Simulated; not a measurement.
The system is LaP.

```
La P
1.0
     0.00000    3.01250    3.01250
     3.01250    0.00000    3.01250
     3.01250    3.01250    0.00000
La P
1 1
Direct
  0.00000 0.00000 0.00000
  0.50000 0.50000 0.50000
```

| Property | Result |
| --- | --- |
| Program | unnamed code |
| Task | single point |
| Functional | PBEsol |
| Potentials or basis | all-electron LAPW, scalar-relativistic |
| Cutoff | 152 eV (chosen from the basis error) |
| Basis error allowed | 0.001 eV/atom |
| k mesh | 8 × 8 × 8 |
| Occupations | fermi-dirac, width 0.05 eV |
| Spin | no spin polarisation |

On this cell: pressure -1.7 GPa; largest force zero by symmetry; band gap on the k mesh none (metal or under the smearing width).

The same run follows on a disturbed copy (atoms moved at random, drawn with an rms of 0.05 Å):

```
CELL_PARAMETERS angstrom
0.00000 3.01250 3.01250
3.01250 0.00000 3.01250
3.01250 3.01250 0.00000
ATOMIC_POSITIONS crystal
La 0.01133 0.99369 0.99740
P 0.48701 0.49990 0.50433
```

Problem. What does the disturbed cell give?

Solution. The energy (extrapolated to zero smearing) moves by +3.7 meV/atom; pressure -1.6 GPa; largest force 0.196 eV/Å; band gap on the k mesh none (metal or under the smearing width).

Forces on the atoms (eV/Å):
```
La   0.090 -0.121 -0.126
P   -0.090  0.121  0.126
```

Stress tensor (GPa, compression positive):
```
-1.66  0.06  0.06
 0.06 -1.55 -0.07
 0.06 -0.07 -1.53
```

Cost: of two timed runs behind this (PBEsol single point; inputs of 2 atoms), the shorter took 3.1 s of wall time and the longer 36 s, on 2 threads of Arm Neoverse V1. Launch command: `dft run input.yaml --threads 2 --pin off --max-ram 6144MiB --backend cpu --events-out ev --progress --plain --runs-dir out`. The hosts were shared with other jobs. The program was a development build.
